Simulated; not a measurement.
**SrGaGeH: stiffness from a series of strains**

```
CELL_PARAMETERS angstrom
4.22210 0.00000 0.00000
-2.11105 3.65645 0.00000
0.00000 0.00000 4.96910
ATOMIC_POSITIONS crystal
Sr 0.00000 0.00000 0.00000
Ga 0.66667 0.33333 0.55850
Ge 0.33333 0.66667 0.44020
H 0.66667 0.33333 0.90560
```

Atom numbers follow the list: Sr1, Ga2, Ge3, H4.

The conventional cell has a = 4.222 Å, b = 4.222 Å, c = 4.969 Å, α = 90.00°, β = 90.00°, γ = 120.00°. Sr (atom 1) is surrounded by 3 H at 2.48 Å. Around Ga (atom 2) lie 1 H at 1.72 Å. Ge (atom 3) has 3 Ga at 2.51 Å as nearest neighbours. H (atom 4) has 1 Ga at 1.72 Å as nearest neighbours.

The cell is COD entry 4124013, as deposited and not checked against the literature; nothing was relaxed.

These are results of an electronic-structure code, DFT, PBEsol, all-electron LAPW, scalar-relativistic, not measurements.

Numerical set-up: a Γ-centred 8×8×6 k mesh, Fermi–Dirac smearing of 0.03 eV, basis error target 1 meV/atom, no spin polarisation.

The strain is applied along the Cartesian axes of the cell as listed (the other components stay zero). Fractional coordinates are held (clamped ions).

σ is the change of stress from the unstrained cell, whose pressure is -1.31 GPa (positive in compression); in σ tension is positive, so slopes are stress–strain coefficients at that pressure.

Only quantities that a quadratic follows smoothly over the whole series are listed; rougher ones are left out.

```csv
εzz,σzz (GPa),σxx (GPa)
-0.0200,-1.73,-0.38
0.0000,0.00,0.00
0.0100,0.78,0.17
0.0200,1.50,0.32
```

**Question.** Fit the series and read off the stiffness at zero strain.

**Answer.** Least-squares fits y = p0 + p1 x + p2 x² to the rows give σzz (GPa): p1 = 80.8, p2 = -290; σxx (GPa): p1 = 17.5, p2 = -77. So C33 = 81 GPa and C13 = 18 GPa, for these axes.

**Question.** One run, at εzz = -0.0100, is withheld. Predict its row.

**Answer.** The fits give -0.84, -0.18; the run gave -0.83, -0.18.

Timing: 5 timed runs behind this (inputs of 4 atoms) took 53 s to 2.8 min of wall time each (median 54 s), on one thread of Arm Neoverse V2 or Intel Xeon 6975P-C (Granite Rapids). Launch command: `dft run input.yaml --threads 1 --pin off --max-ram 4096MiB --backend cpu --events-out ev --progress --plain --runs-dir out`. The hosts were shared with other jobs. The program was a development build.
